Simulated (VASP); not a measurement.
Runs of VASP 6.6.1 on YHg. The structure is cubic, space group Pm-3m (No. 221). Conventional cell: a = 3.680 Å, b = 3.680 Å, c = 3.680 Å, α = 90.00°, β = 90.00°, γ = 90.00°. Hg (site symmetry m-3m) is surrounded by 8 Y at 3.19 Å. Y (site symmetry m-3m) is surrounded by 8 Hg at 3.19 Å. 

```tsv
level	potentials or basis	gap on the mesh (eV)	pressure (GPa)	relaxed volume (Å³/atom)
LDA	VASP PAW LDA potentials, release 64 (Hg, Y_sv)	none	0.0	23.90
vdW-DF-cx	VASP PAW PBE potentials, release 64 (Hg, Y_sv)	none	0.0	24.68
r2SCAN	VASP PAW PBE potentials, release 64 (Hg, Y_sv)	none	0.0	25.41
PW91	VASP PAW PBE potentials, release 64 (Hg, Y_sv)	none	0.0	(a)
BLYP	VASP PAW PBE potentials, release 64 (Hg, Y_sv)	none	0.0	27.19
RPBE	VASP PAW PBE potentials, release 64 (Hg, Y_sv)	none	0.0	26.73
revPBE	VASP PAW PBE potentials, release 64 (Hg, Y_sv)	none	0.0	(c)
PBEsol	VASP PAW PBE potentials, release 64 (Hg, Y_sv)	none	0.0	(b)
```

Alike in all rows: task relaxation of cell and atoms; no spin polarisation; cell relaxed; k mesh 7 × 7 × 7; cutoff (eV) 600; smearing fermi-dirac 0.05 eV.

Estimate the missing entries.

(a) 25.85; (b) 24.62; (c) 26.48.

Caveats: the PAW data sets were made with another functional, which shifts forces and pressure a little (some runs).

A k mesh can miss the band edges, and the runs leave out spin-orbit coupling on Hg, Y.

A gap of «none» marks a metal or a gap under the smearing width.

Runs at the PBE level aren't shown here.

Timing: 8 timed runs behind this (inputs of 2 atoms) needed 26 s to 2.9 min of wall time each (median 33 s), on one MPI rank of AMD EPYC 9R45 (Zen 5). For example: LDA cell relaxation, 26 s; PBEsol cell relaxation, 28 s; RPBE cell relaxation, 33 s; revPBE cell relaxation, 33 s; vdW-DF-cx cell relaxation, 84 s; r2SCAN cell relaxation, 2.9 min. The times give a sense of scale, and aren't a controlled comparison. The hosts were shared with other jobs.
